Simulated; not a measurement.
# LaIrSi (LaSiIr-type): a single-point run

Aim: a sound single-point run of LaIrSi (LaSiIr-type). The structure is shown as the input types it.

Method: DFT PBE, scalar-relativistic, plane waves, PAW.

1 further run of the same task is left out (it didn't finish).

### Step 1. The system as given

The structure is cubic, space group P2_13 (No. 198). The conventional cell has a = 6.430 Å, b = 6.430 Å, c = 6.430 Å, α = 90.00°, β = 90.00°, γ = 90.00°. Around La (site symmetry 3) lie 4 Ir at 3.16 to 3.22 Å and 7 Si at 3.29 to 3.62 Å. Si (site symmetry 3) is surrounded by 3 Ir at 2.34 Å and 4 La at 3.29 to 3.34 Å. Ir (site symmetry 3) has 3 Si at 2.34 Å as nearest neighbours.

As a file:

```
CELL_PARAMETERS angstrom
6.42989 0.00000 0.00000
0.00000 6.42989 0.00000
0.00000 0.00000 6.42989
ATOMIC_POSITIONS crystal
La 0.13582 0.13582 0.13582
La 0.36418 0.86418 0.63582
La 0.63582 0.36418 0.86418
La 0.86418 0.63582 0.36418
Si 0.84054 0.84054 0.84054
Si 0.65946 0.15946 0.34054
Si 0.34054 0.65946 0.15946
Si 0.15946 0.34054 0.65946
Ir 0.42491 0.42491 0.42491
Ir 0.07509 0.57509 0.92491
Ir 0.92491 0.07509 0.57509
Ir 0.57509 0.92491 0.07509
```

### Step 2. The run

input.yaml

```yaml
crystal:
  lattice:
    - [6.4298923877, 0.0, 0.0]
    - [0.0, 6.4298923877, 0.0]
    - [0.0, 0.0, 6.4298923877]
  atoms:
    - { symbol: La, position: [0.1358213267, 0.1358213267, 0.1358213267] }
    - { symbol: La, position: [0.3641786733, 0.8641786733, 0.6358213267] }
    - { symbol: La, position: [0.6358213267, 0.3641786733, 0.8641786733] }
    - { symbol: La, position: [0.8641786733, 0.6358213267, 0.3641786733] }
    - { symbol: Si, position: [0.8405394251, 0.8405394251, 0.8405394251] }
    - { symbol: Si, position: [0.6594605749, 0.1594605749, 0.3405394251] }
    - { symbol: Si, position: [0.3405394251, 0.6594605749, 0.1594605749] }
    - { symbol: Si, position: [0.1594605749, 0.3405394251, 0.6594605749] }
    - { symbol: Ir, position: [0.4249096708, 0.4249096708, 0.4249096708] }
    - { symbol: Ir, position: [0.0750903292, 0.5750903292, 0.9249096708] }
    - { symbol: Ir, position: [0.9249096708, 0.0750903292, 0.5750903292] }
    - { symbol: Ir, position: [0.5750903292, 0.9249096708, 0.0750903292] }
basis:
  ecutwfc: 420
  ecutrho_ratio: 4
kpoints:
  mp_grid: { grid: [4, 4, 4] }
hamiltonian:
  xc: pbe
scf:
  occupations: { method: gaussian, width: 5.0 }
  max_iter: 60
output:
  forces: true
  stress: true
```

The run is started by

```bash
$ dft run input.yaml --threads 4 --pin off --max-ram 8192MiB --backend cpu --events-out ev --progress --plain --runs-dir out
```

**Question.** How will this run end, and is anything wrong with its input?

This run ends as converged. It gives a pressure of 26 GPa, which is large; a structure far from rest gives such values too, whatever the setting.

The suspect setting: scf.occupations.width is 5.0. Occupations are smeared over electronvolts, wider than many features of the bands.

Run again and compare: set scf.occupations.width to 0.05.

Timing: of two timed runs behind this (inputs of 12 atoms), the shorter took 16 s of wall time and the longer 81 s, on 4 threads of Arm Neoverse V1. For example: PBE single point, 81 s. The hosts were shared with other jobs. The program was a development build.
